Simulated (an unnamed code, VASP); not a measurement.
# Two plane-wave programs on YbH3

The input INCAR:

```
SYSTEM = YbH3
ALGO = Normal
EDIFF = 1E-7
ENCUT = 520
GGA = PE
ISIF = 2
ISMEAR = -1
ISPIN = 2
LASPH = .True.
LCHARG = .False.
LMAXMIX = 6
LORBIT = 11
LREAL = .False.
LWAVE = .False.
MAGMOM = 1 0 0 0
NBANDS = 26
NELM = 100
PREC = Accurate
SIGMA = 0.05
```

The input KPOINTS:

```
k-points
0
Gamma
  9 9 9
  0 0 0
```

The input POSCAR:

```
YbH3
1.0
    0.0000000000      2.6560618336      2.6560618336
    2.6560618336      0.0000000000      2.6560618336
    2.6560618336      2.6560618336      0.0000000000
Yb H
1 3
Direct
    0.0000000000      0.0000000000      0.0000000000
    0.5000000000      0.5000000000      0.5000000000
    0.2500000000      0.2500000000      0.2500000000
    0.7500000000      0.7500000000      0.7500000000
```

File input.yaml:

```yaml
crystal:
  lattice:
    - [0.0, 2.6560618336, 2.6560618336]
    - [2.6560618336, 0.0, 2.6560618336]
    - [2.6560618336, 2.6560618336, 0.0]
  atoms:
    - { symbol: Yb, position: [0.0, 0.0, 0.0], spin: 1.0 }
    - { symbol: H, position: [0.5, 0.5, 0.5] }
    - { symbol: H, position: [0.25, 0.25, 0.25] }
    - { symbol: H, position: [0.75, 0.75, 0.75] }
hamiltonian:
  xc: pbe
  pseudopotentials: { kind: paw }
magnetization:
  spin_polarized: true
kpoints:
  mp_grid: { grid: [9, 9, 9] }
scf:
  occupations: { method: fermi_dirac, width: 0.05 }
output:
  forces: true
  stress: true
  eigenvalues: true
  write_density: true
  write_potential: true
  elf: true
  volumetric_format: npy
```

Change from the starting cell: volume scaled by 1.06.

Alike in both runs: task single point; functional PBE; k mesh 9 × 9 × 9; occupations fermi-dirac, width 0.05 eV; collinear spin, ferromagnetic start.

|  | VASP | unnamed code |
| --- | --- | --- |
| version | VASP 6.6.1 | unnamed code |
| potentials or method | VASP PAW PBE potentials, release 64 (Yb, H) | unnamed-code PAW |
| plane-wave cutoff (eV) | 520 | 420 |
| valence electrons in the cell | 27 | 27 |

```csv
,VASP,unnamed code,unnamed code less VASP
gap on the k mesh at the Fermi level (eV),none,none,-
pressure (GPa),-8.7,-8.5,+0.14
net moment per atom (μB),0.05,0.05,-0.003
size of the moment on the site where the two differ most (μB),0.18,0.17,-0.010
```

Site moments also hang on the region over which each program counts them. A gap of «none» marks a metal or a gap that the smearing closes. The functional is the same, so the differences come from potentials, cutoffs and numerics.

Caveats: spin-orbit coupling is left out, which moves the levels of the heavy elements; without U or exact exchange the f levels are misplaced, which can close gaps and shift moments and volumes. The state reached can hang on the start; a lower one may exist.

Run times:

- unnamed code: 3.1 s of wall time on 2 threads of an Arm Neoverse V2, started by `dft run input.yaml --threads 2 --pin off --max-ram 5120MiB --backend cpu --events-out ev --progress --plain --runs-dir out`.

Each run was timed once on a host shared with other jobs, which can slow it. A run may also have computed things that aren't shown. The unnamed code was a development build.
